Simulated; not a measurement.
**In2GaAs3: a faulty run and its cure**

Intended: In2GaAs3, PBEsol, plane waves and PAW. The input:

```yaml
crystal:
  lattice:
    - [-2.140184, 2.140184, 9.060064]
    - [2.140184, -2.140184, 9.060064]
    - [2.140184, 2.140184, -9.060064]
  atoms:
    - { symbol: In, position: [0.336756, 0.336756, 0.0] }
    - { symbol: In, position: [0.663244, 0.663244, 0.0] }
    - { symbol: Ga, position: [0.0, 0.0, 0.0] }
    - { symbol: As, position: [0.25, 0.75, 0.5] }
    - { symbol: As, position: [0.575475, 0.075475, 0.5] }
    - { symbol: As, position: [0.924525, 0.424525, 0.5] }
basis:
  ecutwfc: 90
kpoints:
  mp_grid: { grid: [12, 12, 12] }
hamiltonian:
  xc: pbesol
scf:
  occupations: { method: gaussian, width: 0.1 }
  max_iter: 66
output:
  forces: true
  stress: true
  eigenvalues: true
```

Command:

```bash
dft run input.yaml --threads 1 --pin off --max-ram 2560MiB --backend cpu --events-out ev --progress --plain --runs-dir out
```

From the log (HF is the Harris–Foulkes energy, dr2 the density residual in eV):

```text
Pseudopotential: Ga, paw, valence charge 13, recommended cutoff 420 eV (normal)
Pseudopotential: As, paw, valence charge 15, recommended cutoff 420 eV (normal)
Crystal: 6 atoms, lattice volume = 165.994 Å³
Basis set: ecut = 90 eV, 339 PW (Γ), FFT grids on a1+a3, a2+a3, a3, exchange–correlation on 30×30×60 points (8 copies of the dense FFT grid, shifted against one another)
Bands: 51, of which v1, the nominal top of the filled ones, is band 42 counted from 1 (41 counted from 0)
Symmetry: 8 space group operations
Space group: I-4m2 (ITA 119), of the structure as read, at distance tolerance 5.5e-5 Å
k-points: 163 of 1728 (time reversal used)
PAW frozen core: In, regenerated for the run's functional, and the local potential with it (the file was generated under x = pbe(κ = 0.804, μ = 0.2195), c = pbe(β = 0.0667))
PAW frozen core: Ga, regenerated for the run's functional, and the local potential with it (the file was generated under x = pbe(κ = 0.804, μ = 0.2195), c = pbe(β = 0.0667))
PAW frozen core: As, regenerated for the run's functional, and the local potential with it (the file was generated under x = pbe(κ = 0.804, μ = 0.2195), c = pbe(β = 0.0667))
Initial density: superposition of atomic densities, corrected by the library's trained network
SCF iter   1: HF=-28413.626684 eV  Δρ=8.60e-1  dr2=1.03e3
SCF iter   2: HF=-27797.198828 eV  Δρ=2.68e-1  dr2=1.64e2
SCF iter   3: HF=-27745.373294 eV  Δρ=6.92e-2  dr2=2.82e1
SCF iter   4: HF=-27743.452182 eV  Δρ=3.67e-2  dr2=4.11e0
   ...
SCF iter  10: HF=-27742.888439 eV  Δρ=6.51e-5  dr2=1.17e-5
SCF iter  11: HF=-27742.888438 eV  Δρ=2.46e-5  dr2=1.89e-6
SCF iter  12: F=-27742.888437 eV  HF=-27742.888437 eV  Δρ=3.60e-6  dr2=3.50e-8
SCF 1 converged in 12 iterations: F = -27742.888437 eV  dr2 = 3.50e-8
SCF converged after 12 iterations
Free energy (F): -27742.888437 eV
E sigma→0 (E₀):  -27742.881349 eV
Entropy (-TS):   -0.014176 eV (-2.363 meV/atom)
Fermi energy:    3.657904 eV
--- Forces (eV/Å), atoms counted from 1 ---
  atom   1  In    -0.00000000     0.00000000     1.35692640
  atom   2  In    -0.00000000     0.00000000    -1.35692640
  atom   3  Ga     0.00000000     0.00000000     0.00000000
  atom   4  As     0.00000000     0.00000000    -0.00000000
  atom   5  As    -0.00000000     0.00000000    13.23363159
  atom   6  As     0.00000000     0.00000000   -13.23363159
--- Stress (GPa, compression-positive) ---
      -17.372207       0.000000       0.000000
        0.000000     -17.372207       0.000000
        0.000000       0.000000      17.563431
  P = ⅓ Tr σ = -5.7270 GPa (-57.270 kbar)
```

Problem. Which fault does the input hold?
A. No empty bands beside a smearing
B. A smearing wider than the gap allows
C. One k-point for a metal
D. Spin-orbit coupling without non-collinear spin
E. A cutoff far under the potentials' need

Solution. E. The plane waves can't represent the pseudo-wavefunctions. The cure is the recommended cutoff.

Mended input, as a difference (which also takes the iteration limit of the reference run):

```diff
 basis:
-  ecutwfc: 90
+  ecutwfc: 420
 scf:
-  max_iter: 66
```

The mended run converges, with no gap, a pressure of -2.69 GPa. The faulty run's energy lay 249 eV per atom higher.

Time of the mended run: 5.7 min on 1 thread of Intel(R) Xeon(R) Processor @ 2.50GHz (Skylake/Cascade Lake) (shared host), peak memory 1.1 GiB.